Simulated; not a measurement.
## TiMo: the effect of functional

The system is TiMo.

```
Mo Ti
1.0
     1.56104   -2.31224    0.00000
     1.56104    2.31224    0.00000
     0.00000    0.00000    4.16395
Mo Ti
1 1
Direct
  0.00000 0.00000 0.00000
  0.50000 0.50000 0.50000
```

The cell comes from a database or a generator and needn't be the stable form of this composition.

The cell isn't the ideal one: volume scaled by 0.94.

Alike in all runs:

| Quantity | Value |
| --- | --- |
| Program | unnamed code |
| Task | single point |
| Potentials or basis | all-electron LAPW, scalar-relativistic |
| Basis error allowed | 0.001 eV/atom |
| k mesh | 10 × 10 × 6 |
| Occupations | fermi-dirac, width 0.05 eV |
| Spin | no spin polarisation |

```csv
functional,cutoff,pressure (GPa)
LDA,273 eV (chosen from the basis error),-0.6
PBEsol,274 eV (chosen from the basis error),4.7
r2SCAN,274 eV (chosen from the basis error),?
```

Q: What does the run with functional r2SCAN give?

A: Pressure 10.2 GPa.

Runs at the PBE level aren't shown here.

Wall-clock times with 2 atoms in the input: PBEsol single point, 18 s; LDA single point, 19 s; r2SCAN single point, 21 s. They ran on one thread of Intel Xeon Platinum 8488C (Sapphire Rapids). The times give a sense of scale, and aren't a controlled comparison. The hosts were shared with other jobs. The program was a development build.
